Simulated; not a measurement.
Crystal: WN2.

```
CELL_PARAMETERS angstrom
1.44500 0.83427 5.46667
-1.44500 0.83427 5.46667
0.00000 -1.66854 5.46667
ATOMIC_POSITIONS crystal
W 0.00000 0.00000 0.00000
N 0.82300 0.82300 0.82300
N 0.17700 0.17700 0.17700
```

- Program: an electronic-structure code
- Task: relaxation of cell and atoms
- Functional: PBEsol
- Dispersion: D4
- Potentials or basis: built-in PAW
- Cutoff: 420 eV (not typed: the program's choice for these potentials)
- k mesh: 11 × 11 × 11
- Occupations: fermi-dirac, width 0.05 eV
- Spin: no spin polarisation

At the start: volume 13.18 Å³/atom.

Question: How do energy, volume and symmetry change on relaxing?

Answer: It ends after 17 steps and the volume is 12.09 Å³/atom (-8.3 %); space group R-3m (No. 166, to 0.05 Å).

Step by step:
```
step  energy change (eV)  largest force (eV/Å)  volume (Å³)
   1              0.0000                0.2445        39.54
   2             -0.6212                1.1489        34.84
   3             -1.1450                1.9938        29.98
   4             -1.6836                2.4749        27.24
   5             -2.6257                2.4844        25.63
   6             -3.6213                2.0247        24.36
   7             -5.8579                2.8190        26.70
   8             -7.4181                0.9988        29.00
   9             -7.9321                1.4179        32.56
  10             -8.0816                0.4717        34.36
  11             -8.1048                0.1200        35.84
  12             -8.1049                0.0776        36.44
  13             -8.1050                0.0001        36.53
  14             -8.1049                0.0002        36.55
  15             -8.1059                0.0006        36.55
  16             -8.1072                0.0019        36.27
  17             -8.1064                0.0019        36.27
```

Final structure:
```
W N
1.0
     1.49330    0.86216    4.69521
    -1.49330    0.86216    4.69521
     0.00000   -1.72431    4.69521
W N
1 2
Direct
  0.00000 0.00000 0.00000
  0.74021 0.74021 0.74021
  0.25979 0.25979 0.25979
```

Caveat: the plane-wave basis is chosen anew once the cell has moved, so the energies of steps on either side of that aren't comparable; the pressure holds a Pulay correction of +0.5 GPa for the finite cutoff; the PAW data sets come from PBE, with cores solved anew for the run's functional, which leaves a small shift of forces and pressure.

A run of the PBEsol+D4 cell relaxation behind this (3 atoms in its input) took 80 s of wall time on one thread of Intel Xeon at 2.3 GHz, with a peak memory of 0.42 GiB. The command was `dft run input.yaml --threads 1 --pin off --max-ram 3584MiB --backend cpu --events-out ev --progress --plain --runs-dir out`. The host was shared, so the time is rough. The program was a development build.
